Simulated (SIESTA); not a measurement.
SrB6:

```
CELL_PARAMETERS angstrom
4.19000 0.00000 0.00000
0.00000 4.19000 0.00000
0.00000 0.00000 4.19000
ATOMIC_POSITIONS crystal
Sr 0.00000 0.00000 0.00000
B 0.50000 0.79300 0.50000
B 0.50000 0.20700 0.50000
B 0.79300 0.50000 0.50000
B 0.20700 0.50000 0.50000
B 0.50000 0.50000 0.79300
B 0.50000 0.50000 0.20700
```

Base run:

```yaml
Program: SIESTA 5.4.2
Functional: LDA
Potentials_or_basis: PseudoDojo 0.4 standard (LDA files)
Basis: DZP (energy shift 0.003 Ry; two zetas on semicore shells; d shell added on Sr)
Grid_cutoff: 500 Ry
Energy_shift: 0.003 Ry
k_mesh: 6 × 6 × 6
Occupations: fermi-dirac, width 0.05 eV
Spin: no spin polarisation
```

Its results: band gap on the k mesh 0.04 eV, direct; pressure 0.1 GPa; largest force 1.253 eV/Å.

The run is repeated on the same cell with these changes: functional from LDA to PBEsol; potentials or basis from PseudoDojo 0.4 standard (LDA files) to PseudoDojo 0.4 standard (PBEsol files). What comes out?

Band gap on the k mesh 0.05 eV, direct; pressure 4.8 GPa; largest force 1.488 eV/Å.

Caveats: the basis of atomic orbitals isn't converged, which shifts pressures, moduli and gaps; forces of over 1 eV/Å show positions far from the minimum, so gaps and moduli don't describe the material at rest.

Wall time of the runs with 7 atoms in the input: LDA band structure, 4.9 min; PBEsol band structure, 5.2 min. They ran on one thread of Intel Xeon Platinum 8488C (Sapphire Rapids). Launch command: `siesta < SrB6.fdf > SrB6.out 2>&1`. This isn't a like-for-like benchmark. The hosts were shared with other jobs.
